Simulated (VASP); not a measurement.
# ZnSnO3 (R-3) in VASP: a series of runs

The runs below take ZnSnO3 through single point, with PBEsol.

Everything below comes from runs of VASP 6.6.1. Logs are shortened: lines on timing, memory, paths and dates and some standing lists are left out, and cuts for length are marked.

### Step 1. The crystal as given

It takes space group R-3 (No. 148, trigonal). Conventional cell: a = 5.379 Å, b = 5.379 Å, c = 14.295 Å, α = 90.00°, β = 90.00°, γ = 120.00°. Around Sn (site symmetry 3) lie 6 O at 2.07 to 2.15 Å. Zn (site symmetry 3) is surrounded by 6 O at 2.06 to 2.34 Å. Around O (site symmetry 1) lie 2 Zn at 2.06 to 2.34 Å and 2 Sn at 2.07 to 2.15 Å.

The cell comes from a database or a generator and needn't be the stable form of this composition.

### Step 2. Single point, PBEsol

The input, INCAR:

```
PREC = Low
ENCUT = 450
EDIFF = 1E-7
ISMEAR = 0
SIGMA = 0.05
LREAL = F
LASPH = T
NELM = 100
ALGO = Normal
ISIF = 2
LWAVE = F
LCHARG = F
GGA = PS
NBANDS = 55
ADDGRID = F
```

The input, KPOINTS:

```
Automatic mesh
0
Gamma
  4 4 4
```

The input, POSCAR:

```
ZnSnO3
1.0
    2.6895127875      1.5527909318      4.7649044127
   -2.6895127875      1.5527909318      4.7649044127
    0.0000000000     -3.1055818637      4.7649044127
Sn Zn O
2 2 6
Direct
    0.8500380000      0.8500380000      0.8500380000
    0.1499620000      0.1499620000      0.1499620000
    0.6345380000      0.6345380000      0.6345380000
    0.3654620000      0.3654620000      0.3654620000
    0.2401540000      0.9500130000      0.5542380000
    0.5542380000      0.2401540000      0.9500130000
    0.9500130000      0.5542380000      0.2401540000
    0.4457620000      0.7598460000      0.0499870000
    0.7598460000      0.0499870000      0.4457620000
    0.0499870000      0.4457620000      0.7598460000
```

Potentials or basis: VASP PAW PBE potentials, release 64 (Sn_d, Zn, O).

On the command line:

```sh
$ cat potpaw_PBE.64/Sn_d/POTCAR potpaw_PBE.64/Zn/POTCAR potpaw_PBE.64/O/POTCAR > POTCAR
$ mpirun -np 1 vasp_std > vasp.out
```

OUTCAR:

```text
PREC = Low
   ENCUT = 450
   EDIFF = 1E-7
   ISMEAR = 0
   LREAL = F
   LASPH = T
   NELM = 100
   ISIF = 2
   GGA = PS

 Found     14 irreducible k-points:

 Following reciprocal coordinates:
            Coordinates               Weight
  0.000000  0.000000  0.000000      1.000000
  0.250000  0.000000  0.000000      6.000000
  0.500000  0.000000  0.000000      3.000000
  0.250000  0.250000  0.000000      6.000000
  0.500000  0.250000  0.000000      6.000000
  0.500000  0.000000 -0.250000      6.000000
   k-points           NKPTS =     14   k-points in BZ     NKDIM =     14   number of bands    NBANDS=     55
   number of dos      NEDOS =    301   number of ions     NIONS =     10
   total plane-waves  NPLWV =  27000
   dimension x,y,z NGX =    30 NGY =   30 NGZ =   30
   dimension x,y,z NGXF=    36 NGYF=   36 NGZF=   36
   ions per type =               2   2   6
   NGX,Y,Z   is equivalent  to a cutoff of   8.77,  8.77,  8.77 a.u.
   NGXF,Y,Z  is equivalent  to a cutoff of  10.52, 10.52, 10.52 a.u.
 SYSTEM =  unknown system
   PREC   = low       normal or accurate (medium, high low for compatibility)
   ISTART =      0    job   : 0-new  1-cont  2-samecut
   ICHARG =      2    charge: 1-file 2-atom 10-const
   ISPIN  =      1    spin polarized calculation?
   LNONCOLLINEAR =      F non collinear calculations
   LSORBIT =      F    spin-orbit coupling
   LASPH  =      T    aspherical Exc in radial PAW
   ENCUT  =  450.0 eV  33.07 Ry    5.75 a.u.   9.84  9.84  9.84*2*pi/ulx,y,z
   NELM   =    100;   NELMIN=  2; NELMDL= -5     # of ELM steps
   EDIFF  = 0.1E-06   stopping-criterion for ELM
   LREAL  =      F    real-space projection
   EDIFFG = 0.1E-05   stopping-criterion for IOM
   NSW    =      0    number of steps for IOM
   IBRION =     -1    ionic relax: 0-MD 1-quasi-New 2-CG
   NFREE  =      0    steps in history (QN), initial steepest desc. (CG)
   ISIF   =      2    stress and relaxation
   ISYM   =      2    0-nonsym 1-usesym 2-fastsym
   POTIM  = 0.5000    time-step for ionic-motion
   TEBEG  =    0.0;   TEEND  =   0.0 temperature during run
   PSTRESS=    0.0 pullay stress
   NELECT =      88.0000    total number of electrons
   NUPDOWN=      -1.0000    fix difference up-down
   EMIN   =  10.00;   EMAX   =-10.00  energy-range for DOS
   EFERMI =   0.00;   METHOD = LEGACY
   ISMEAR =     0;   SIGMA  =   0.05  broadening in eV -4-tet -1-fermi 0-gaus
   EFERMI_NEDOS =   21; number of points for ismear=-14 and -15
   IALGO  =     38    algorithm
   IMIX   =      4    mixing-type and parameters
     AMIX     =   0.40;   BMIX     =  1.00
     AMIX_MAG =   1.60;   BMIX_MAG =  1.00
  volume/ion in A,a.u.               =      11.94        80.57
  Fermi-wavevector in a.u.,A,eV,Ry     =   1.478785  2.794498 29.753290  2.186805
  Thomas-Fermi vector in A             =   2.593023
   LORBIT       =      0    0 simple, 1 ext, 2 COOP (PROOUT), +10 PAW based schemes
   GGA     = PS    functional components
   LHFCALC =     F    Hartree Fock is set to
   AEXX    =    0.0000 exact exchange contribution
   IVDW    =     0    specifies the selected vdW correction
   LEPSILON=     F    determine dielectric tensor
   LRPA    =     F    only Hartree local field effects (RPA)
 non-spin polarized calculation
 Gauss-broadening in eV      SIGMA  =   0.05
  energy-cutoff  :      450.00
  volume of cell :      119.40
 maximum number of plane-waves:      2615
   NGX = 19   NGY = 19   NGZ = 19

 number of electron      87.9999214 magnetization

 Free energy of the ion-electron system (eV)
  ---------------------------------------------------
  ext. energy  EPLUGINS =         0.00000000
  ---------------------------------------------------
  free energy    TOTEN  =       -58.54820873 eV

  energy without entropy =      -58.54820873  energy(sigma->0) =      -58.54820873

 E-fermi :   3.8623     XC(G=0): -11.4709

 val. band max:        3.6192059068   @ k =   0.2500   0.0000   0.0000
 cond. band min:       4.8288810791   @ k =   0.0000   0.0000   0.0000
 fundamental gap:      1.2096751723
 Fermi energy:         3.8623392047

 k-point     1 :       0.0000    0.0000    0.0000
  band No.  band energies     occupation
      1     -16.6004      2.00000
      2     -16.6004      2.00000
      3     -16.3600      2.00000
      4     -16.3600      2.00000
      5     -16.0858      2.00000
      6     -16.0110      2.00000
[... 47 lines left out ...]
     54      13.2500      0.00000
     55      14.1198      0.00000

 k-point     2 :       0.2500    0.0000    0.0000
  band No.  band energies     occupation
      1     -16.6784      2.00000
      2     -16.6288      2.00000
      3     -16.3266      2.00000
      4     -16.2702      2.00000
      5     -16.0846      2.00000
      6     -16.0414      2.00000
[... 47 lines left out ...]
     54      13.8573      0.00000
     55      14.2390      0.00000

 k-point     3 :       0.5000    0.0000    0.0000
  band No.  band energies     occupation
      1     -16.7311      2.00000
      2     -16.6503      2.00000
      3     -16.3013      2.00000
      4     -16.2066      2.00000
      5     -16.0833      2.00000
      6     -16.0684      2.00000
[... 47 lines left out ...]
     54      13.8052      0.00000
     55      14.3505      0.00000

 k-point     4 :       0.2500    0.2500    0.0000
  band No.  band energies     occupation
      1     -16.6721      2.00000
      2     -16.6368      2.00000
      3     -16.3247      2.00000
      4     -16.2702      2.00000
      5     -16.0838      2.00000
      6     -16.0432      2.00000
[... 47 lines left out ...]
     54      13.9974      0.00000
     55      14.1274      0.00000

 k-point     5 :       0.5000    0.2500    0.0000
  band No.  band energies     occupation
      1     -16.7608      2.00000
      2     -16.5748      2.00000
      3     -16.4143      2.00000
      4     -16.1296      2.00000
      5     -16.0856      2.00000
      6     -16.0625      2.00000
[... 47 lines left out ...]
     54      13.9746      0.00000
     55      14.2825      0.00000

 k-point     6 :       0.5000    0.0000   -0.2500
  band No.  band energies     occupation
      1     -16.7626      2.00000
      2     -16.5749      2.00000
      3     -16.4114      2.00000
      4     -16.1288      2.00000
      5     -16.0854      2.00000
      6     -16.0644      2.00000
[... 47 lines left out ...]
     54      13.7650      0.00000
     55      14.3998      0.00000

 [... further k-points ...]
[... 5 lines left out ...]
  --------------------------------------------------------------------------------------
  -------------------------------------------------------------------------------------
  Total       -5.7385955     -5.7385955     -5.1702092      0.0000001      0.0000000      0.0000000
  in kB      -77.0059271    -77.0059271    -69.3787792      0.0000015      0.0000000      0.0000000
  external PRESSURE =     -74.4635445 kB  Pullay stress =       0.0000000 kB

 VOLUME and BASIS-vectors are now :
 -----------------------------------------------------------------------------
  energy-cutoff  :      450.00
  volume of cell :      119.40
      direct lattice vectors                 reciprocal lattice vectors
     2.689512788  1.552790932  4.764904413     0.185907277  0.107333617  0.069955933
    -2.689512788  1.552790932  4.764904413    -0.185907277  0.107333617  0.069955933
     0.000000000 -3.105581864  4.764904413     0.000000000 -0.214667233  0.069955933

 POSITION                                       TOTAL-FORCE (eV/Angst)
 -----------------------------------------------------------------------------------
      0.00000     -0.00000     12.15105         0.000000      0.000000     -0.065080
      0.00000     -0.00000      2.14366         0.000000     -0.000000      0.065080
      0.00000     -0.00000      9.07054         0.000000      0.000000     -0.047874
      0.00000     -0.00000      5.22417         0.000000     -0.000000      0.047874
     -1.90917      0.12685      8.31192        -0.006130      0.021724     -0.044161
      0.84473     -1.71682      8.31192        -0.015749     -0.016171     -0.044161
      1.06444      1.58997      8.31192         0.021879     -0.005554     -0.044161
     -0.84473      1.71682      5.98279         0.015749      0.016171      0.044161
      1.90917     -0.12685      5.98279         0.006130     -0.021724      0.044161
     -1.06444     -1.58997      5.98279        -0.021879      0.005554      0.044161
 -----------------------------------------------------------------------------------
    total drift:                               -0.000000     -0.000000      0.000000

  FREE ENERGIE OF THE ION-ELECTRON SYSTEM (eV)
  ---------------------------------------------------
  free  energy   TOTEN  =       -58.5482087271 eV

  energy  without entropy=      -58.5482087271  energy(sigma->0) =      -58.54820873
```

It took 49 s on 1 thread of Intel Xeon Platinum 8488C (Sapphire Rapids), shared host; peak memory 0.17 GiB.

The run converged, but some of its settings lie outside the range that counts as converged, so its numbers aren't taken as properties of the crystal.

Results:

```
Free energy            : -58.5482 eV
Largest force          : 0.065 eV/Å
Band gap on the k mesh : 1.21 eV, indirect (least direct gap 1.27 eV)
```

Caveat: the cutoff is under 1.25 times the usual one of these potentials, so pressure, stress and relaxed cells hold a basis-set (Pulay) error; the PAW data sets were made with another functional, which shifts forces and pressure a little; spin-orbit coupling is left out, which moves the levels of the heavy elements.

### Step 3. Single point, PBEsol

Changes to INCAR since step 2:

```diff
@@ -1,2 +1,2 @@
-PREC = Low
+PREC = Accurate
 ENCUT = 450
@@ -5,3 +5,3 @@
 SIGMA = 0.05
-LREAL = F
+LREAL = Auto
 LASPH = T
```

KPOINTS is that of step 2.

POSCAR is that of step 2.

Potentials or basis: VASP PAW PBE potentials, release 64 (Sn_d, Zn, O).

On the command line:

```sh
$ cat potpaw_PBE.64/Sn_d/POTCAR potpaw_PBE.64/Zn/POTCAR potpaw_PBE.64/O/POTCAR > POTCAR
$ mpirun -np 1 vasp_std > vasp.out
```

It took 1.9 min on 1 thread of Intel Xeon Platinum 8488C (Sapphire Rapids), shared host; peak memory 0.26 GiB.

The run converged, but some of its settings lie outside the range that counts as converged, so its numbers aren't taken as properties of the crystal.

What came out:

```yaml
Free_energy: -58.5377 eV
Largest_force: 0.069 eV/Å
Band_gap_on_the_k_mesh: 1.21 eV, indirect (least direct gap 1.27 eV)
```

Caveat: the cutoff is under 1.25 times the usual one of these potentials, so pressure, stress and relaxed cells hold a basis-set (Pulay) error; the PAW data sets were made with another functional, which shifts forces and pressure a little; spin-orbit coupling is left out, which moves the levels of the heavy elements.
